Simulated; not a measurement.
NbIr:

```
CELL_PARAMETERS angstrom
2.85035 0.00000 0.00000
0.00000 2.85035 0.00000
0.00000 0.00000 3.86100
ATOMIC_POSITIONS crystal
Ir 0.00000 0.00000 0.00000
Nb 0.50000 0.50000 0.50000
```

Base run:

* Program: an electronic-structure code
* Functional: LDA
* Potentials or basis: all-electron LAPW, scalar-relativistic
* Cutoff: 251 eV (chosen from the basis error)
* Basis error allowed: 0.001 eV/atom
* k mesh: 9 × 9 × 7
* Occupations: fermi-dirac, width 0.05 eV
* Spin: no spin polarisation

Its results: pressure -7.2 GPa.

Question: The run is repeated on the same cell with these changes: functional from LDA to PBEsol. What comes out?

Answer: Pressure -2.4 GPa.

PBEsol binds less tightly than LDA, so the same cell stands under more pressure.

Cost: of two timed runs behind this (inputs of 2 atoms), the shorter took 60 s of wall time and the longer 63 s, on one thread of Arm Neoverse N1. The hosts were shared, so the times are rough. The program was a development build.
